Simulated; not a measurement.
# Point defect: F interstitial in AlN

All numbers below come from DFT PBE, scalar-relativistic, plane waves, PAW. Settings: 420 eV cutoff, 2×2×2 k-mesh, Gaussian smearing of 0.01 eV, collinear spin in charge 0 alone.

Host crystal, relaxed:

```yaml
crystal:
  lattice:
    - [3.13021, 0.00000, 0.00000]
    - [-1.56510, 2.71084, 0.00000]
    - [0.00000, 0.00000, 5.01804]
  atoms:
    - { symbol: Al, position: [0.66667, 0.33333, 0.49923] }
    - { symbol: Al, position: [0.33333, 0.66667, 0.99923] }
    - { symbol: N, position: [0.66667, 0.33333, 0.88077] }
    - { symbol: N, position: [0.33333, 0.66667, 0.38077] }
```

Supercell of 16 atoms, rows in host cell vectors: 0 0 1; -2 -2 0; 2 0 0. Atoms relax at the host's cell, keeping the symmetry that the supercell leaves at the site. The cell is small, so energies carry finite-size errors of tenths of an eV. The host's Kohn–Sham gap is 4.03 eV. Atoms are taken from and returned to the elements' standard states. Charged cells are corrected for image charges with the computed static dielectric tensor (mean 8.8) and aligned with the host's potential at far atoms (alignment terms reach 0.65 eV; the program doubts the alignment in some charges, where it is up to 0.65 eV). No band-filling term is added, and the Fermi level counts from the host's valence band top.

Defect: F interstitial set at (0.000, 0.000, 0.208) of the host cell. Before relaxation its nearest neighbours are 3 N at 2.00 Å, 3 Al at 2.09 Å, 3 Al at 2.32 Å.

```tsv
charge	E_f at the valence band top (eV)	over the neutral state (eV)	moment (μB)	largest move (Å)	atoms near the site
0	1.50	0.00	0.25	0.38	3 Al at 1.89 Å, 6 N at 2.30 Å
-1	1.72	0.22	0.00	0.37	3 Al at 1.88 Å, 3 N at 2.30 Å, 3 N at 2.31 Å
```

Among the charges computed the stable one is 0 at the valence band top, changing to -1 at 0.22 eV. In charge 0 the cell has partly filled bands: a level of the defect may be part filled, the carrier may sit in the host's bands, or levels may cross between the k points, so transitions that involve it are doubtful. Other sites of the defect weren't tried. Fractional moments come from partly filled bands of the small cell.

Cost: 3 runs of about 0.85 core-minutes in all, on Arm Neoverse V1 (shared hosts).